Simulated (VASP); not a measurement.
# Te2Pd (P-3m1) in VASP: notebook

One crystal, Te2Pd, is run at these levels: PBEsol+D3(BJ); tasks: single point.

Everything below comes from runs of VASP 6.6.1. Logs are shortened: lines on timing, memory, paths and dates and some standing lists are left out, and cuts for length are marked.

### Step 1. Starting point

The structure is trigonal, space group P-3m1 (No. 164). Conventional cell: a = 4.036 Å, b = 4.036 Å, c = 5.126 Å, α = 90.00°, β = 90.00°, γ = 120.00°. Te (site symmetry 3m) is surrounded by 3 Pd at 2.66 Å. Pd (site symmetry -3m) has 6 Te at 2.66 Å as nearest neighbours.

### Step 2. Single point, PBEsol+D3(BJ)

Input file INCAR:

```
SYSTEM = Te2Pd
PREC = Accurate
ENCUT = 520
EDIFF = 1E-7
ISMEAR = 0
SIGMA = 0.1
LREAL = .False.
LASPH = .True.
NELM = 60
ALGO = Normal
ISIF = 2
LWAVE = .False.
LCHARG = .False.
GGA = PS
IVDW = 12
NBANDS = 18
```

Input file KPOINTS:

```
regular mesh
0
Gamma
  9 9 6
  0 0 0
```

Input file POSCAR:

```
Te2Pd
1.0
    4.0365000000      0.0000000000      0.0000000000
   -2.0182500000      3.4957115400      0.0000000000
    0.0000000000      0.0000000000      5.1262000000
Te Pd
2 1
Direct
    0.3333333300      0.6666666700      0.2500000000
    0.6666666700      0.3333333300      0.7500000000
    0.0000000000      0.0000000000      0.0000000000
```

Potentials or basis: VASP PAW PBE potentials, release 64 (Te, Pd).

The run is started by

```
cat potpaw_PBE.64/Te/POTCAR potpaw_PBE.64/Pd/POTCAR > POTCAR
mpirun -np 1 vasp_std > vasp.out
```

OUTCAR:

```text
SYSTEM = Te2Pd
   PREC = Accurate
   ENCUT = 520
   EDIFF = 1E-7
   ISMEAR = 0
   LREAL = .False.
   LASPH = .True.
   NELM = 60
   ISIF = 2
   GGA = PS
   IVDW = 12
 IVDW          = 12

 ion  position               nearest neighbor table
   1  0.333  0.667  0.250-   3 2.66   3 2.66   3 2.66   2 3.46   2 3.46   2 3.46   2 3.46   2 3.46
                             2 3.46
   2  0.667  0.333  0.750-   3 2.66   3 2.66   3 2.66   1 3.46   1 3.46   1 3.46   1 3.46   1 3.46
                             1 3.46
   3  0.000  0.000  0.000-   1 2.66   2 2.66   1 2.66   2 2.66   2 2.66   1 2.66

  LATTYP: Found a hexagonal cell.
 ALAT       =     4.0365000000
 C/A-ratio  =     1.2699616004

  Lattice vectors:

 A1 = (   4.0365000000,   0.0000000000,   0.0000000000)
 A2 = (  -2.0182500000,   3.4957115400,   0.0000000000)
 A3 = (   0.0000000000,   0.0000000000,   5.1262000000)

Analysis of symmetry for initial positions (statically):
=====================================================================
 Subroutine PRICEL returns:
 Original cell was already a primitive cell.

 Routine SETGRP: Setting up the symmetry group for a
 hexagonal supercell.

 Subroutine GETGRP returns: Found 12 space group operations
 (whereof 12 operations were pure point group operations)
 out of a pool of 24 trial point group operations.

The static configuration has the point symmetry D_3d.

Analysis of symmetry for dynamics (positions and initial velocities):
=====================================================================
 Subroutine PRICEL returns:
 Original cell was already a primitive cell.

 Routine SETGRP: Setting up the symmetry group for a
 hexagonal supercell.

 Subroutine GETGRP returns: Found 12 space group operations
 (whereof 12 operations were pure point group operations)
 out of a pool of 24 trial point group operations.

The dynamic configuration has the point symmetry D_3d.

 Subroutine INISYM returns: Found 12 space group operations
 (whereof 12 operations are pure point group operations),
 and found     1 'primitive' translations

----------------------------------------------------------------------------------------

                                     Primitive cell

  volume of cell :      72.3329

  direct lattice vectors                    reciprocal lattice vectors
     4.036500000  0.000000000  0.000000000     0.247739378  0.143032397  0.000000000
    -2.018250000  3.495711540  0.000000000     0.000000000  0.286064794  0.000000000
     0.000000000  0.000000000  5.126200000     0.000000000  0.000000000  0.195076275

  length of vectors
     4.036500000  4.036499998  5.126200000     0.286064793  0.286064794  0.195076275

  position of ions in fractional coordinates (direct lattice)
     0.333333330  0.666666670  0.250000000
     0.666666670  0.333333330  0.750000000
     0.000000000  0.000000000  0.000000000

  ion indices of the primitive-cell ions
   primitive index   ion index
                 1           1
                 2           2
                 3           3

----------------------------------------------------------------------------------------

 KPOINTS: regular mesh

Automatic generation of k-mesh.
 Grid dimensions read from file:
 generate k-points for:    9    9    6

 Generating k-lattice:

  Cartesian coordinates                     Fractional coordinates (reciprocal lattice)
     0.027526598  0.015892489  0.000000000     0.111111111 -0.000000000  0.000000000
     0.000000000  0.031784977  0.000000000     0.000000000  0.111111111  0.000000000
     0.000000000  0.000000000  0.032512712     0.000000000  0.000000000  0.166666667

  Length of vectors
     0.031784977  0.031784977  0.032512712

  Shift w.r.t. Gamma in fractional coordinates (k-lattice)
     0.000000000  0.000000000  0.000000000

 Subroutine IBZKPT returns following result:
 ===========================================

 Found     62 irreducible k-points:

 Following reciprocal coordinates:
            Coordinates               Weight
  0.000000  0.000000  0.000000      1.000000
  0.111111  0.000000  0.000000      6.000000
  0.222222 -0.000000  0.000000      6.000000
  0.333333 -0.000000  0.000000      6.000000
  0.444444 -0.000000  0.000000      6.000000
  0.111111  0.111111  0.000000      6.000000
[... 16 lines left out ...]
  0.222222  0.111111  0.166667     12.000000
 -0.111111  0.333333  0.166667     12.000000
 [... further k-points ...]
   k-points           NKPTS =     62   k-points in BZ     NKDIM =     62   number of bands    NBANDS=     18
   number of dos      NEDOS =    301   number of ions     NIONS =      3
   total plane-waves  NPLWV =  36000
   dimension x,y,z NGX =    30 NGY =   30 NGZ =   40
   dimension x,y,z NGXF=    60 NGYF=   60 NGZF=   80
   ions per type =               2   1
   NGX,Y,Z   is equivalent  to a cutoff of  12.36, 12.36, 12.97 a.u.
   NGXF,Y,Z  is equivalent  to a cutoff of  24.71, 24.71, 25.94 a.u.
 SYSTEM =  Te2Pd
   PREC   = accura    normal or accurate (medium, high low for compatibility)
   ISTART =      0    job   : 0-new  1-cont  2-samecut
   ICHARG =      2    charge: 1-file 2-atom 10-const
   ISPIN  =      1    spin polarized calculation?
   LNONCOLLINEAR =      F non collinear calculations
   LSORBIT =      F    spin-orbit coupling
   LASPH  =      T    aspherical Exc in radial PAW
   ENCUT  =  520.0 eV  38.22 Ry    6.18 a.u.   7.51  7.51  9.53*2*pi/ulx,y,z
   NELM   =     60;   NELMIN=  2; NELMDL= -5     # of ELM steps
   EDIFF  = 0.1E-06   stopping-criterion for ELM
   LREAL  =      F    real-space projection
   EDIFFG = 0.1E-05   stopping-criterion for IOM
   NSW    =      0    number of steps for IOM
   IBRION =     -1    ionic relax: 0-MD 1-quasi-New 2-CG
   NFREE  =      0    steps in history (QN), initial steepest desc. (CG)
   ISIF   =      2    stress and relaxation
   ISYM   =      2    0-nonsym 1-usesym 2-fastsym
   POTIM  = 0.5000    time-step for ionic-motion
   TEBEG  =    0.0;   TEEND  =   0.0 temperature during run
   PSTRESS=    0.0 pullay stress
   NELECT =      22.0000    total number of electrons
   NUPDOWN=      -1.0000    fix difference up-down
   EMIN   =  10.00;   EMAX   =-10.00  energy-range for DOS
   EFERMI =   0.00;   METHOD = LEGACY
   ISMEAR =     0;   SIGMA  =   0.10  broadening in eV -4-tet -1-fermi 0-gaus
   EFERMI_NEDOS =   21; number of points for ismear=-14 and -15
   IALGO  =     38    algorithm
   IMIX   =      4    mixing-type and parameters
     AMIX     =   0.40;   BMIX     =  1.00
     AMIX_MAG =   1.60;   BMIX_MAG =  1.00
  volume/ion in A,a.u.               =      24.11       162.71
  Fermi-wavevector in a.u.,A,eV,Ry     =   1.100957  2.080507 16.491708  1.212106
  Thomas-Fermi vector in A             =   2.237377
   LORBIT       =      0    0 simple, 1 ext, 2 COOP (PROOUT), +10 PAW based schemes
   GGA     = PS    functional components
   LHFCALC =     F    Hartree Fock is set to
   AEXX    =    0.0000 exact exchange contribution
   IVDW    =    12    specifies the selected vdW correction
   LEPSILON=     F    determine dielectric tensor
   LRPA    =     F    only Hartree local field effects (RPA)
 non-spin polarized calculation
 Gauss-broadening in eV      SIGMA  =   0.10
  energy-cutoff  :      520.00
  volume of cell :       72.33
 maximum number of plane-waves:      1976
 NGX is ok and might be reduce to    30
   NGX = 15   NGY = 15   NGZ = 19

 number of electron      22.0000004 magnetization

 Free energy of the ion-electron system (eV)
  ---------------------------------------------------
  ext. energy  EPLUGINS =         0.00000000
  ---------------------------------------------------
  free energy    TOTEN  =       -14.07590049 eV

  energy without entropy =      -14.07058765  energy(sigma->0) =      -14.07324407

 E-fermi :   8.2894     XC(G=0): -10.6497

 val. band max:        8.2606344902   @ k =   0.1111   0.0000   0.5000
 cond. band min:       8.3068820542   @ k =   0.4444   0.1111   0.0000
 fundamental gap:      0.0462475640
 Fermi energy:         8.2894090116

 k-point     1 :       0.0000    0.0000    0.0000
  band No.  band energies     occupation
      1      -5.4212      2.00000
      2      -1.9931      2.00000
      3       2.0506      2.00000
      4       2.8328      2.00000
      5       2.8328      2.00000
      6       4.6419      2.00000
[... 10 lines left out ...]
     17      14.5376      0.00000
     18      17.7810      0.00000

 k-point     2 :       0.1111    0.0000    0.0000
  band No.  band energies     occupation
      1      -5.2955      2.00000
      2      -2.0672      2.00000
      3       2.1952      2.00000
      4       2.9011      2.00000
      5       2.9273      2.00000
      6       4.5576      2.00000
[... 10 lines left out ...]
     17      14.8231      0.00000
     18      16.5859      0.00000

 k-point     3 :       0.2222   -0.0000    0.0000
  band No.  band energies     occupation
      1      -4.9344      2.00000
      2      -2.2751      2.00000
      3       2.6011      2.00000
      4       3.0893      2.00000
      5       3.1661      2.00000
      6       4.2120      2.00000
[... 10 lines left out ...]
     17      15.4293      0.00000
     18      15.5172      0.00000

 k-point     4 :       0.3333   -0.0000    0.0000
  band No.  band energies     occupation
      1      -4.3937      2.00000
      2      -2.5954      2.00000
      3       2.9123      2.00000
      4       3.2907      2.00000
      5       3.3301      2.00000
      6       3.9488      2.00000
[... 10 lines left out ...]
     17      14.8533      0.00000
     18      16.1278      0.00000

 k-point     5 :       0.4444   -0.0000    0.0000
  band No.  band energies     occupation
      1      -3.8115      2.00000
      2      -3.0009      2.00000
      3       2.3819      2.00000
      4       3.4876      2.00000
      5       3.7265      2.00000
      6       4.4946      2.00000
[... 10 lines left out ...]
     17      14.6368      0.00000
     18      18.1277      0.00000

 k-point     6 :       0.1111    0.1111    0.0000
  band No.  band energies     occupation
      1      -5.0519      2.00000
      2      -2.2061      2.00000
      3       2.4693      2.00000
      4       3.0314      2.00000
      5       3.0973      2.00000
      6       4.4204      2.00000
[... 10 lines left out ...]
     17      15.5918      0.00000
     18      15.7520      0.00000

 k-point     7 :       0.2222    0.1111    0.0000
  band No.  band energies     occupation
      1      -4.6000      2.00000
      2      -2.4579      2.00000
      3       2.9244      2.00000
      4       3.2499      2.00000
      5       3.3114      2.00000
      6       3.8913      2.00000
[... 10 lines left out ...]
     17      15.6512      0.00000
     18      16.3954      0.00000

 k-point     8 :       0.3333    0.1111    0.0000
  band No.  band energies     occupation
      1      -4.0277      2.00000
      2      -2.8043      2.00000
      3       2.6856      2.00000
      4       3.3025      2.00000
      5       3.6717      2.00000
      6       3.9494      2.00000
[... 10 lines left out ...]
     17      16.0860      0.00000
     18      16.3818      0.00000
[... 229 lines left out ...]
     17      16.3038      0.00000
     18      16.6433      0.00000

 k-point    20 :       0.4444   -0.0000    0.1667
  band No.  band energies     occupation
      1      -3.6990      2.00000
      2      -3.0896      2.00000
      3       2.2690      2.00000
      4       3.4591      2.00000
      5       3.6822      2.00000
      6       4.2896      2.00000
[... 10 lines left out ...]
     17      16.0973      0.00000
     18      18.0064      0.00000

 k-point    21 :       0.0000    0.4444    0.1667
  band No.  band energies     occupation
      1      -3.7825      2.00000
      2      -2.9577      2.00000
      3       2.1050      2.00000
      4       3.2876      2.00000
      5       3.3849      2.00000
      6       4.6631      2.00000
[... 10 lines left out ...]
     17      16.2708      0.00000
     18      18.2149      0.00000

 k-point    22 :       0.1111    0.1111    0.1667
  band No.  band energies     occupation
      1      -4.9296      2.00000
      2      -2.4946      2.00000
      3       2.4325      2.00000
      4       3.0285      2.00000
      5       3.4539      2.00000
      6       4.3253      2.00000
[... 10 lines left out ...]
     17      15.3364      0.00000
     18      16.0491      0.00000

 k-point    23 :       0.2222    0.1111    0.1667
  band No.  band energies     occupation
      1      -4.4803      2.00000
      2      -2.6585      2.00000
      3       2.6523      2.00000
      4       3.2380      2.00000
      5       3.6016      2.00000
      6       4.0858      2.00000
[... 10 lines left out ...]
     17      15.6852      0.00000
     18      16.3233      0.00000

 k-point    24 :      -0.1111    0.3333    0.1667
  band No.  band energies     occupation
      1      -4.4991      2.00000
      2      -2.5990      2.00000
      3       2.4736      2.00000
      4       3.1569      2.00000
      5       3.5747      2.00000
      6       3.8971      2.00000
[... 10 lines left out ...]
     17      15.3686      0.00000
     18      16.6337      0.00000

 [... further k-points ...]

------------------------ aborting loop because EDIFF is reached ----------------------------------------

 Edisp (eV)   -1.50857

 E8    (eV) :    -1.0180

  FORCE on cell =-STRESS in cart. coord.  units (eV):
  Direction    XX          YY          ZZ          XY          YZ          ZX
  --------------------------------------------------------------------------------------
  -------------------------------------------------------------------------------------
  Total      -0.35448    -0.35448    -0.74466    -0.00000     0.00000     0.00000
  in kB      -7.85184    -7.85184   -16.49421    -0.00000     0.00000     0.00000
  external pressure =      -10.73 kB  Pullay stress =        0.00 kB

 VOLUME and BASIS-vectors are now :
 -----------------------------------------------------------------------------
  energy-cutoff  :      520.00
  volume of cell :       72.33
      direct lattice vectors                 reciprocal lattice vectors
     4.036500000  0.000000000  0.000000000     0.247739378  0.143032397  0.000000000
    -2.018250000  3.495711540  0.000000000     0.000000000  0.286064794  0.000000000
     0.000000000  0.000000000  5.126200000     0.000000000  0.000000000  0.195076275

 POSITION                                       TOTAL-FORCE (eV/Angst)
 -----------------------------------------------------------------------------------
     -0.00000      2.33047      1.28155        -0.000000      0.000000      0.759159
      2.01825      1.16524      3.84465         0.000000      0.000000     -0.759159
      0.00000      0.00000      0.00000         0.000000      0.000000      0.000000
 -----------------------------------------------------------------------------------
    total drift:                                0.000000      0.000000      0.000000

  FREE ENERGIE OF THE ION-ELECTRON SYSTEM (eV)
  ---------------------------------------------------
  free  energy   TOTEN  =       -15.5844732857 eV

  energy  without entropy=      -15.5791604489  energy(sigma->0) =      -15.58181687
```

Wall time 46 s (1 thread of Intel Xeon Platinum 8488C (Sapphire Rapids), shared host); peak memory 0.23 GiB.

Results:

```
Free energy                : -15.5845 eV
Pressure                   : -1.1 GPa
Largest force              : 0.759 eV/Å
Band gap on the k mesh     : none (metal or under the smearing width)
Dispersion energy per atom : -0.503 eV
```

Forces in eV/Å, atoms in the order of the input:
```
Te   0.000  0.000  0.759
Te   0.000  0.000 -0.759
Pd   0.000  0.000  0.000
```

Stress tensor (GPa, compression positive):
```
-0.79  0.00  0.00
 0.00 -0.79  0.00
 0.00  0.00 -1.65
```

Levels at points of the mesh, in eV from the Fermi level:
```tsv
k point	band 7	band 8	band 9	band 10	band 11	band 12	band 13	band 14	band 15	band 16
(0.00, 0.00, 0.00)	-3.65	-2.37	-0.17	-0.17	0.88	0.88	1.79	2.96	5.18	6.25
(0.00, 0.00, 0.50)	-3.68	-1.89	-0.85	-0.81	-0.81	1.89	1.89	4.51	5.31	5.31
```

Caveat: the PAW data sets were made with another functional, which shifts forces and pressure a little; the cell's inner coordinates are idealised or old, which leaves forces on the atoms; pairwise dispersion overbinds metals, which lowers pressure and volume.

[end of part 1 of 3]
